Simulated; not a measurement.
Runs of the program on TiO. Symmetry: P-6m2, No. 187, hexagonal system. The conventional cell has a = 3.031 Å, b = 3.031 Å, c = 3.238 Å, α = 90.00°, β = 90.00°, γ = 120.00°. Ti (site symmetry -6m2) is surrounded by 6 O at 2.38 Å. O (site symmetry -6m2) has 6 Ti at 2.38 Å as nearest neighbours.

```tsv
level	cutoff (eV)	gap on the mesh (eV)	pressure (GPa)
PBEsol0	420	1.14	-46.0
HF	420	7.92	(a)
PBE0	420	1.18	-42.1
r2SCAN50	500	2.74	-49.0
```

Alike in all rows: task single point; potentials or basis built-in PAW; no spin polarisation; cell as given; k mesh 5 × 5 × 4; smearing fermi-dirac 0.05 eV; the mesh is coarse, so values aren't converged.

Question: Estimate the missing entries.

Answer: (a) -18.3.

Caveats: all runs use coarse meshes; odd divisions of the mesh miss points on the zone boundary, where band edges often lie, so the gap on the mesh can be too wide; the PAW data sets come from PBE, with cores solved anew for the run's functional, which leaves a small shift of forces and pressure; the thresholds are loose for stress; the pressure on the cell as given is tens of GPa (some runs); so large a pressure means that the cell lies far from this level's equilibrium, or that cutoff or potentials fall short (some runs).

A k mesh can miss the band edges.

Wall time of the runs with 2 atoms in the input: PBE0 single point, 9.3 s; PBEsol0 single point, 9.3 s; r2SCAN50 single point, 13 s; HF single point, 14 s. They ran on 2 threads of Arm Neoverse V2. The times give a sense of scale, and aren't a controlled comparison. The hosts were shared, and the program was a development build.
